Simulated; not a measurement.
Cu3Sn:

```xyz
4
Lattice="0.0000 3.0830 3.0830 3.0830 0.0000 3.0830 3.0830 3.0830 0.0000" Properties=species:S:1:pos:R:3 pbc="T T T"
Sn    0.0000    0.0000    0.0000
Cu    1.5415    1.5415    1.5415
Cu    4.6245    4.6245    4.6245
Cu    3.0830    3.0830    3.0830
```

The cell comes from a database or a generator and needn't be the stable form of this composition.

- Program: an electronic-structure code
- Task: single point
- Functional: PBE
- Potentials or basis: built-in PAW
- Cutoff: 420 eV (not typed: the program's choice for these potentials)
- k mesh: 8 × 8 × 8
- Occupations: fermi-dirac, width 0.05 eV
- Spin: no spin polarisation

On this cell: pressure 0.2 GPa; largest force zero by symmetry; band gap on the k mesh none (metal or under the smearing width).

The same run follows on a disturbed copy (atoms moved at random, drawn with an rms of 0.05 Å):

```
Sn Cu
1.0
     0.00000    3.08303    3.08303
     3.08303    0.00000    3.08303
     3.08303    3.08303    0.00000
Sn Cu
1 3
Direct
  0.00464 0.98520 0.01390
  0.26398 0.23585 0.25212
  0.75773 0.75408 0.73869
  0.49784 0.49050 0.49727
```

Task: What changes?

Result: The energy (extrapolated to zero smearing) moves by +6.1 meV/atom; pressure 0.5 GPa; largest force 0.479 eV/Å; band gap on the k mesh none (metal or under the smearing width).

Forces on the atoms (eV/Å):
```
Sn  -0.235 -0.272  0.316
Cu   0.083 -0.029 -0.141
Cu   0.109  0.206 -0.282
Cu   0.043  0.095  0.107
```

Stress tensor (GPa, compression positive):
```
 0.54  0.37 -0.57
 0.37  0.56  0.00
-0.57  0.00  0.41
```

Cost: of two timed runs behind this (PBE single point; inputs of 4 atoms), the shorter needed 0.74 s of wall time and the longer 7.2 s, on 2 threads of AMD EPYC 9R45 (Zen 5). Launch command: `dft run input.yaml --threads 2 --pin off --max-ram 5120MiB --backend cpu --events-out ev --progress --plain --runs-dir out`. The hosts were shared, so the times are rough. The program was a development build.
